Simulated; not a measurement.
# SrSnP: what symmetry allows forces and stress to be

```xyz
6
Lattice="4.5893 0.0135 0.0165 0.0135 4.5893 0.0165 0.0339 0.0339 9.2742" Properties=species:S:1:pos:R:3 pbc="T T T"
Sr    0.0776    2.3655    6.4532
Sr    2.3678    0.0799    3.1136
Sn    2.2403   -0.0476    8.4158
Sn    0.1787    2.4666    0.6424
P    -0.1612    2.1267    3.1241
P     2.3026    0.0147    6.1229
```

All numbers below come from an electronic-structure code, DFT PBE, scalar-relativistic, plane waves, PAW.

Cutoff 420 eV; k points 8×8×4 on the computed 6-atom cell (Γ-centred); Gaussian smearing, width 0.10 eV; no spin polarisation.

This distorted cell has space group Cm, with 2 operations.

**Question.** Without a calculation: in which directions can each atom feel a force?

**Answer.** A force must be left unchanged by every operation that keeps its atom in place, so it lies in the space that those operations leave fixed. Atoms that the group maps onto each other feel forces of one size.
```
atom site symmetry operations at the site equivalent to atom allowed force (Cartesian)
 Sr1              m                       2                   1  in the plane normal to (0.71, -0.71, 0.00)
 Sr2              m                       2                   2  in the plane normal to (0.71, -0.71, 0.00)
 Sn3              m                       2                   3  in the plane normal to (0.71, -0.71, 0.00)
 Sn4              m                       2                   4  in the plane normal to (0.71, -0.71, 0.00)
  P5              m                       2                   5  in the plane normal to (0.71, -0.71, 0.00)
  P6              m                       2                   6  in the plane normal to (0.71, -0.71, 0.00)
```

That leaves 12 independent force components of 18, tied by 2 conditions that the forces sum to zero, so 10 remain. A relaxation in this cell that keeps the symmetry moves the atoms in these directions alone.

**Question.** And the stress tensor?

**Answer.** It must be invariant under the point group, which leaves 4 independent components: xx = yy, yz = xz.

**Question.** Do the computed values obey this?

**Answer.** Yes. Forces (eV/Å):
```
Sr1 -0.153 -0.153 -0.490
Sr2 -0.463 -0.463 -0.168
Sn3  0.256  0.256  3.114
Sn4 -0.353 -0.353 -0.221
P5   0.679  0.679 -0.351
P6   0.035  0.035 -1.883
```

Stress (GPa, compression positive, xx yy zz yz xz xy): -2.63 -2.63 0.62 0.46 0.46 0.84. The program imposes the same operations on density, forces and stress, so this confirms the analysis and is no independent test of the calculation.

Run time: the PBE single point behind this (6 atoms in its input) took 33 s on one thread (processor not recorded). The program was a development build.
